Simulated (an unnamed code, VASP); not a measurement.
# Al7BH24 (a cell with a defect): VASP beside the unnamed code

```
CELL_PARAMETERS angstrom
-4.43090 -2.55818 3.92480
4.43090 -2.55818 3.92480
0.00000 5.11636 3.92480
ATOMIC_POSITIONS crystal
B 0.00000 0.00000 0.00000
Al 0.50000 0.50000 0.00000
Al 0.50000 0.00000 0.50000
Al 0.00000 0.50000 0.50000
Al 0.50000 0.50000 0.50000
Al 0.00000 0.00000 0.50000
Al 0.00000 0.50000 0.00000
Al 0.50000 0.00000 0.00000
H 0.43600 0.56400 0.75000
H 0.93600 0.06400 0.75000
H 0.93600 0.56400 0.25000
H 0.43600 0.06400 0.25000
H 0.75000 0.43600 0.56400
H 0.25000 0.93600 0.56400
H 0.25000 0.43600 0.06400
H 0.75000 0.93600 0.06400
H 0.56400 0.75000 0.43600
H 0.06400 0.25000 0.43600
H 0.06400 0.75000 0.93600
H 0.56400 0.25000 0.93600
H 0.56400 0.43600 0.25000
H 0.06400 0.93600 0.25000
H 0.06400 0.43600 0.75000
H 0.56400 0.93600 0.75000
H 0.25000 0.56400 0.43600
H 0.75000 0.06400 0.43600
H 0.75000 0.56400 0.93600
H 0.25000 0.06400 0.93600
H 0.43600 0.25000 0.56400
H 0.93600 0.75000 0.56400
H 0.93600 0.25000 0.06400
H 0.43600 0.75000 0.06400
```

Alike in both runs: task electric field gradients; functional PBE; k mesh 3 × 3 × 3; occupations fermi-dirac, width 0.01 eV; no spin polarisation.

|  | VASP | unnamed code |
| --- | --- | --- |
| version | VASP 6.6.1 | unnamed code |
| potentials or method | VASP PAW PBE potentials, release 64 (B, Al, H) | plane-wave PAW, scalar-relativistic |
| plane-wave cutoff (eV) | 520 | 420 |
| valence electrons in the cell | 48 | 48 |

The unnamed code gave:

| Property | Result |
| --- | --- |
| gap on the k mesh at the Fermi level (eV) | 1.14 |
| pressure (GPa) | -1.6 |
| largest component of the traceless stress (GPa) | 0.40 |
| rms of the force components (eV/Å) | 0.484 |
| Vzz of the field gradient on the site that differs most (V/Å²) | -1.3 |

What did VASP give for the same quantities?

gap on the k mesh at the Fermi level (eV): 1.13; pressure (GPa): -1.8; largest component of the traceless stress (GPa): 0.39; rms of the force components (eV/Å): 0.484; Vzz of the field gradient on the site that differs most (V/Å²): -2.2.

Atom by atom the forces differ by 0.000 eV/Å (rms over components).

Expect the measured gap to be larger: semilocal functionals such as PBE lack the derivative discontinuity.

How long it took:

- unnamed code: 16 s of wall time on 1 thread of an Intel Xeon Platinum 8488C (Sapphire Rapids), started by `dft run input.yaml --threads 1 --pin off --max-ram 2560MiB --backend cpu --events-out ev --progress --plain --runs-dir out`.

Each time is that of a single run on a shared host, so it is rough. A time includes anything else that the run computed. The unnamed code was a development build.
